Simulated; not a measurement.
## Te3As2 (Kalgoorlieite): the effect of functional

Crystal: Te3As2 (Kalgoorlieite).

```xyz
10
Lattice="7.1787 -2.0099 0.0000 7.1787 2.0099 0.0000 -0.8812 0.0000 9.8597" Properties=species:S:1:pos:R:3 pbc="T T T"
Te    8.1320    0.0000    9.5097
Te    5.3441    0.0000    0.3500
Te    2.6092    0.0000    6.5173
Te   10.8670    0.0000    3.3424
Te   13.3139    0.0000    7.0319
Te    0.1622    0.0000    2.8278
As    5.0590    0.0000    5.5155
As    8.4171    0.0000    4.3442
As   10.6914    0.0000    8.4715
As    2.7847    0.0000    1.3882
```

Alike in all runs:

```yaml
Program: an electronic-structure code
Task: band structure
Potentials_or_basis: built-in PAW
k_mesh: 7 × 7 × 3
Occupations: fermi-dirac, width 0.05 eV
Spin: no spin polarisation
```

```csv
functional,cutoff,gap on the mesh (eV),pressure (GPa),largest force (eV/Å)
LDA,420 eV (not typed: the program's choice for these potentials),0.43,-1.9,0.15
PBEsol,420 eV (not typed: the program's choice for these potentials),?,?,?
r2SCAN,500 eV (not typed: the program's choice for these potentials),0.55,1.3,0.14
```

Q: What does the run with functional PBEsol give?

A: gap on the mesh 0.43 eV; pressure -0.8 GPa; largest force 0.16 eV/Å.

Caveats: spin-orbit coupling is left out, which moves the levels of the heavy elements; the PAW data sets come from PBE, with cores solved anew for the run's functional, which leaves a small shift of forces and pressure.

A k mesh can miss the band edges.

Wall-clock times with 10 atoms in the input: PBEsol band structure, 50 s; LDA band structure, 79 s; r2SCAN band structure, 99 s. They ran on 4 threads of Arm Neoverse V1. Launch command: `dft run input.yaml --threads 4 --pin off --max-ram 11264MiB --backend cpu --events-out ev --progress --plain --runs-dir out`. The times give a sense of scale, and aren't a controlled comparison. The hosts were shared, and the program was a development build.
